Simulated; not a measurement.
**A point defect in ZnO**

Level of theory: DFT PBE, scalar-relativistic, plane waves, PAW. (420 eV cutoff, 3×3×3 k-mesh, Gaussian smearing of 0.01 eV, collinear spin in charge 0 alone)

Host crystal, relaxed:

```xyz
4
Lattice="3.2794 0.0000 0.0000 -1.6397 2.8400 0.0000 0.0000 0.0000 5.2932" Properties=species:S:1:pos:R:3 pbc="T T T"
Zn    1.6397    0.9467    2.6498
Zn    0.0000    1.8934    0.0032
O     1.6397    0.9467    4.6565
O     0.0000    1.8934    2.0099
```

Supercell of 48 atoms, rows in host cell vectors: -2 -2 1; 2 0 1; 0 2 1. Atoms relax at the host's cell, keeping the symmetry that the supercell leaves at the site. The cell is small, so energies carry finite-size errors of tenths of an eV. The host's Kohn–Sham gap is 0.74 eV. Atoms are taken from and returned to the elements' standard states. Charged cells are corrected for image charges with the computed static dielectric tensor (mean 10.9) and aligned with the host's potential at far atoms (alignment terms reach 0.07 eV). No band-filling term is added, and the Fermi level counts from the host's valence band top.

Starting moments were lost in some runs.

The defect is an interstitial at (0.000, 0.000, 0.208) of the host cell.

```tsv
charge	E_f at the valence band top (eV)	over the neutral state (eV)	moment (μB)	largest move (Å)	atoms near the site
+1	-1.92	-1.58	0.00	0.20	3 O at 1.93 Å, 3 Zn at 2.45 Å, 3 Zn at 2.50 Å
0	-0.34	0.00	0.00	0.20	3 O at 1.93 Å, 3 Zn at 2.45 Å, 3 Zn at 2.50 Å
```

Among the charges computed the stable one is +1 at the valence band top and stays so across the gap. In charge 0 the extra carrier would gain by moving to a band edge of the host, so it isn't bound in the gap. In charge 0 the cell has partly filled bands: a level of the defect may be part filled, the carrier may sit in the host's bands, or levels may cross between the k points, so transitions that involve it are doubtful. Other sites of the defect weren't tried.

Problem. Which element is it? Judge by the nearest distance in charge 0 and covalent radii.
A. Sr
B. Rb
C. Li
D. W
E. Ba

Solution. C. The nearest neighbour is O at 1.93 Å, and the summed covalent radii with O are 2.81 Å for Ba, 1.94 Å for Li, 2.86 Å for Rb, 2.61 Å for Sr, 2.28 Å for W, so Li fits best. Bonds can miss such sums by a tenth of an ångström or more.

Run times: 6 of the runs behind this needed 3.3 s to 5.4 min of wall time each (median 32 s), on 1 to 4 threads of Intel Xeon 6975P-C (Granite Rapids), where recorded. For example: PBE single point (48 atoms), 24 s on 4 threads; PBE relaxation (2 runs, 49 atoms), 56 s to 5.4 min each on 4 threads. Launch command of the longest: `dft run input.yaml --threads 4 --pin off --max-ram 10240MiB --backend cpu --events-out ev --progress --plain --runs-dir out`. Each time covers all that its run computed. Some machines were shared, and the program was a development build.
